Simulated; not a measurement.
Varying the input for ZrN

All trials start from this input:

```yaml
crystal:
  lattice:
    - [0.0, 2.2942655869, 2.2942655869]
    - [2.2942655869, 0.0, 2.2942655869]
    - [2.2942655869, 2.2942655869, 0.0]
  atoms:
    - { symbol: Zr, position: [0.5, 0.5, 0.5] }
    - { symbol: "N", position: [0.0, 0.0, 0.0] }
basis:
  ecutwfc: 420
kpoints:
  mp_grid: { grid: [8, 8, 8] }
hamiltonian:
  xc: pbe
scf:
  occupations: { method: gaussian, width: 0.1 }
output:
  forces: true
  stress: true
  eigenvalues: true
```

Command:

```bash
dft run input.yaml --threads 1 --pin off --max-ram 1331MiB --backend cpu --events-out ev --progress --plain --runs-dir out
```

The run converges in 6 SCF iterations on 29 irreducible k-points: pressure 1.24 GPa, no gap.

Settings here are deliberately varied, not converged. Each trial's input is given as a difference from the reference's; energies are extrapolated to zero smearing where there is one, and pressure is positive in compression.

Trial 1:

```diff
 basis:
-  ecutwfc: 420
+  ecutwfc: "35 Ry"
 kpoints:
-  mp_grid: { grid: [8, 8, 8] }
+  mp_grid: { grid: [2, 2, 2], shift: [0.25, 0.25, 0.25] }
```

The run converges in 6 SCF iterations on 4 irreducible k-points: energy 119 meV per atom below the reference, pressure -0.70 GPa, no gap. It warns that the mesh lowers the symmetry.

Trial 2 (origin moved):

```diff
 crystal:
   atoms:
-    - { symbol: Zr, position: [0.5, 0.5, 0.5] }
-    - { symbol: "N", position: [0.0, 0.0, 0.0] }
+    - { symbol: Zr, position: [0.896, 1.108, 0.751] }
+    - { symbol: "N", position: [0.396, 0.608, 0.251] }
-basis:
-  ecutwfc: 420
+basis: {}
 kpoints:
-  mp_grid: { grid: [8, 8, 8] }
+  mp_grid: { grid: [1, 5, 8] }
+  band_path: { path: [VBM, CBM], npoints: 5 }
 hamiltonian:
-  xc: pbe
+  xc: revpbe
 scf:
+  mixing: { algorithm: broyden, beta: 0.063, ndim: 6, q_tf: 1.7 }
+  max_iter: 59
```

The run converges in 10 SCF iterations on 21 irreducible k-points: pressure 7.12 GPa, no gap. It warns that the mesh lowers the symmetry.

Trial 3:

```diff
 basis:
+  ecutrho_ratio: 6
 kpoints:
+  band_path: { path: [[0, 0, 0], [0.5, 0, 0], [0.5, 0.5, 0.5]], npoints: 8 }
 hamiltonian:
-  xc: pbe
+  xc: pw92
```

The run converges in 6 SCF iterations on 29 irreducible k-points: pressure -10.69 GPa, no gap.

Trial 4:

```diff
 scf:
-  occupations: { method: gaussian, width: 0.1 }
+  occupations: { method: gaussian, width: 0.13 }
+  max_iter: 80
+  convergence: { dr2_threshold: "1e-7 eV" }
```

The run converges in 6 SCF iterations on 29 irreducible k-points: energy 0.08 meV per atom below the reference, pressure 1.25 GPa, no gap. It warns that the SCF threshold is loose for the stress.

Trial 5:

```diff
+magnetization:
+  spin_polarized: true
```

The run converges in 9 SCF iterations on 29 irreducible k-points: the reference's energy to 0.01 meV per atom, pressure 1.23 GPa, no gap, cell moment 0.00 μB. It warns that no starting moments were given; that the state wasn't tested for a lower one.

Trial 6:

```diff
 crystal:
   atoms:
-    - { symbol: Zr, position: [0.5, 0.5, 0.5] }
+    - { symbol: Zr, position: [0.5, 0.5, 0.5], spin: 1.0 }
 basis:
-  ecutwfc: 420
+  ecutwfc: "17 Ry"
+  ecutrho_ratio: 4
 kpoints:
-  mp_grid: { grid: [8, 8, 8] }
+  mp_grid: { grid: [2, 2, 2] }
 scf:
-  occupations: { method: gaussian, width: 0.1 }
+  occupations: { method: methfessel_paxton, width: 0.096 }
+  lower_state_search: "off"
+  mixing: { algorithm: broyden }
+  initial_density: { chi_scale: 0, normalization: atom }
+  max_iter: 73
 output:
+  populations: true
+magnetization:
+  spin_polarized: true
```

The run converges in 12 SCF iterations on 3 irreducible k-points: energy 1.26 eV per atom above the reference, pressure -4.04 GPa (unreliable at so low a cutoff), no gap, cell moment 0.25 μB. It warns that the cutoff lies under the recommended one, 420 eV for these potentials; that the state wasn't tested for a lower one.

Trial 7:

```diff
 scf:
-  occupations: { method: gaussian, width: 0.1 }
+  occupations: { method: tetrahedron_uncorrected }
```

The run converges in 6 SCF iterations on 29 irreducible k-points: energy 60.5 meV per atom above the reference, pressure 2.13 GPa, no gap. It warns that the printed bands weren't solved further after the SCF.

Trial 8 (strained):

```diff
 crystal:
   lattice:
-    - [0.0, 2.2942655869, 2.2942655869]
-    - [2.2942655869, 0.0, 2.2942655869]
-    - [2.2942655869, 2.2942655869, 0.0]
+    - [-0.0205616877, 2.3167636039, 2.1039931105]
+    - [2.1028688595, 0.0044480221, 2.0789834007]
+    - [2.3030093157, 2.4918943503, -0.1956924341]
```

The run converges in 6 SCF iterations on 260 irreducible k-points: energy 203 meV per atom above the reference, pressure 17.40 GPa, no gap.

Time and hardware: 9 timed runs behind this (inputs of 2 atoms) took 1.2 to 15 s of wall time each (median 1.9 s), on one thread (processor not recorded). Among them: PBE single point (7 runs), 1.2 to 9.4 s each; revPBE single point, 15 s. The times give a sense of scale, and aren't a controlled comparison. The program was a development build.
